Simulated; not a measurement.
The system is OsCl4.

```
Os Cl
1.0
     3.96450   -4.16300    0.00000
     3.96450    4.16300    0.00000
     0.00000    0.00000    3.56000
Os Cl
1 4
Direct
  0.00000 0.00000 0.00000
  0.71480 0.71480 0.00000
  0.28520 0.28520 0.00000
  0.18940 0.81060 0.50000
  0.81060 0.18940 0.50000
```

- Program: an electronic-structure code
- Task: single point
- Functional: PBE
- Potentials or basis: built-in PAW
- Cutoff: 420 eV (not typed: the program's choice for these potentials)
- k mesh: 5 × 5 × 8
- Occupations: fermi-dirac, width 0.05 eV
- Spin: no spin polarisation

On this cell: pressure 1.3 GPa; largest force 0.165 eV/Å; band gap on the k mesh none (metal or under the smearing width).

The same run follows on a disturbed copy (atoms moved at random, drawn with an rms of 0.05 Å):

```xyz
5
Lattice="3.9645 -4.1630 0.0000 3.9645 4.1630 0.0000 0.0000 0.0000 3.5600" Properties=species:S:1:pos:R:3 pbc="T T T"
Os    0.0251    0.0489    0.0330
Cl    5.6636    0.0305   -0.0043
Cl    2.2218    0.0211    0.0439
Cl    3.9255    2.5869    1.7706
Cl    3.9707   -2.5283    1.7699
```

Task: What changes?

Result: The energy (extrapolated to zero smearing) moves by +14.6 meV/atom; pressure 1.3 GPa; largest force 1.515 eV/Å; band gap on the k mesh none (metal or under the smearing width).

Forces in eV/Å, atoms in the order of the input:
```
Os  -1.426 -0.160 -0.485
Cl   0.135  0.052  0.013
Cl   1.077 -0.049 -0.092
Cl   0.173  0.453  0.257
Cl   0.041 -0.297  0.306
```

Stress tensor (GPa, compression positive):
```
 4.22 -0.32 -0.30
-0.32 -0.31  0.10
-0.30  0.10 -0.02
```

Time and hardware: of two timed runs behind this (PBE single point; inputs of 5 atoms), the shorter took 4.9 s of wall time and the longer 17 s, on 2 threads of Arm Neoverse V1. Launch command: `dft run input.yaml --threads 2 --pin off --max-ram 5120MiB --backend cpu --events-out ev --progress --plain --runs-dir out`. The hosts were shared, and the program was a development build.
